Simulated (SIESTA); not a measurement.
## Li4Pt3 in SIESTA: the effect of dispersion

The system is Li4Pt3, a slab with vacuum.

```
CELL_PARAMETERS angstrom
2.72800 0.00000 0.00000
-1.36400 2.36252 0.00000
0.00000 0.00000 27.67800
ATOMIC_POSITIONS crystal
Li 0.00000 0.00000 0.27097
Pt 0.66667 0.33333 0.34732
Li 0.00000 0.00000 0.42366
Pt 0.66667 0.33333 0.50000
Li 0.00000 0.00000 0.57634
Pt 0.66667 0.33333 0.65268
Li 0.00000 0.00000 0.72903
```

Alike in all runs:

| Item | Value |
| --- | --- |
| Program | SIESTA 5.4.2 |
| Task | single point |
| Functional | PBE |
| Potentials or basis | PseudoDojo 0.4 standard (PBE files) |
| Basis | DZP (energy shift 0.003 Ry; two zetas on semicore shells) |
| Grid cutoff | 800 Ry |
| Energy shift | 0.003 Ry |
| k mesh | 11 × 11 × 1 |
| Occupations | fermi-dirac, width 0.05 eV |
| Spin | no spin polarisation |

```tsv
dispersion	largest force (eV/Å)
none	0.31
D3	0.28
D3(BJ)	0.33
D4	?
```

What does the run with dispersion D4 give?

Largest force 0.27 eV/Å.

Wall times with 7 atoms in the input: PBE single point, 3.7 min; PBE+D3(BJ) single point, 3.8 min; PBE+D3 single point, 3.8 min; PBE+D4 single point, 3.8 min. They ran on one thread of Arm Neoverse V2. Each time covers all that its run computed. The hosts were shared with other jobs.
